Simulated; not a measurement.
# CdSe: field gradients against cell size

Reference cell: an entry of the Crystallography Open Database (COD), its atoms then relaxed with PBE in this cell.

```cif
data_structure
_symmetry_space_group_name_H-M 'P 1'
_symmetry_Int_Tables_number 1
_cell_length_a 4.2990
_cell_length_b 4.2990
_cell_length_c 7.0100
_cell_angle_alpha 90.000
_cell_angle_beta 90.000
_cell_angle_gamma 120.000
_cell_volume 112.20
loop_
_atom_site_label
_atom_site_type_symbol
_atom_site_fract_x
_atom_site_fract_y
_atom_site_fract_z
_atom_site_occupancy
Cd1 Cd 0.33333 0.66667 0.00048 1
Cd2 Cd 0.66667 0.33333 0.50048 1
Se3 Se 0.33333 0.66667 0.37631 1
Se4 Se 0.66667 0.33333 0.87631 1
```

Atoms are numbered from 1 in the order listed; like atoms form one site, named after its first atom.

Method: Kohn–Sham DFT, PBE, plane waves and PAW, scalar-relativistic, 420 eV cutoff, Γ-centred 12×12×6 k-points, Fermi–Dirac smearing 0.02 eV.

The cell is scaled uniformly, and the ions relax again at each size.

```json
{"V/V₀": "0.94", "Cd V_zz (η)": "?", "Se V_zz (η)": "?"}
{"V/V₀": "0.96", "Cd V_zz (η)": "0.16 (0.00)", "Se V_zz (η)": "0.16 (0.00)"}
{"V/V₀": "0.98", "Cd V_zz (η)": "0.17 (0.00)", "Se V_zz (η)": "0.15 (0.00)"}
{"V/V₀": "1.00", "Cd V_zz (η)": "0.17 (0.00)", "Se V_zz (η)": "0.15 (0.00)"}
{"V/V₀": "1.02", "Cd V_zz (η)": "0.16 (0.00)", "Se V_zz (η)": "0.14 (0.00)"}
{"V/V₀": "1.04", "Cd V_zz (η)": "0.16 (0.00)", "Se V_zz (η)": "0.12 (0.00)"}
{"V/V₀": "1.06", "Cd V_zz (η)": "0.16 (0.00)", "Se V_zz (η)": "0.10 (0.00)"}
```

Question: Fill in the row for V/V₀ = 0.94 (V_zz in 10²¹ V/m²).

Answer: Cd: 0.17 (0.00), Se: 0.17 (0.00). Worked for Se: a power law through the other 6 rows, |V_zz| = 0.14 × (V/V₀)^-4.23, gives 0.18 at V/V₀ = 0.94, against 0.17 from the run (+8.8 %). Logarithmic slopes d ln|V_zz|/d ln V over the series, for the sites that change steadily: Se -3.8. Point charges on a uniformly scaled lattice would give −1; charge that moves in the bonds makes the difference.

Without spin–orbit coupling (the program notes it for Cd) the gradients can shift by some per cent, and by up to a factor of two, as the program warns.

Cost: 7 timed runs behind this (inputs of 4 atoms) took 34 to 39 s of wall time each (median 38 s), on one thread of Intel Xeon Platinum 8375C (Ice Lake). Launch command: `dft run input.yaml --threads 1 --pin off --max-ram 3072MiB --backend cpu --events-out ev --progress --plain --runs-dir out`. The hosts were shared, so the times are rough. The program was a development build.
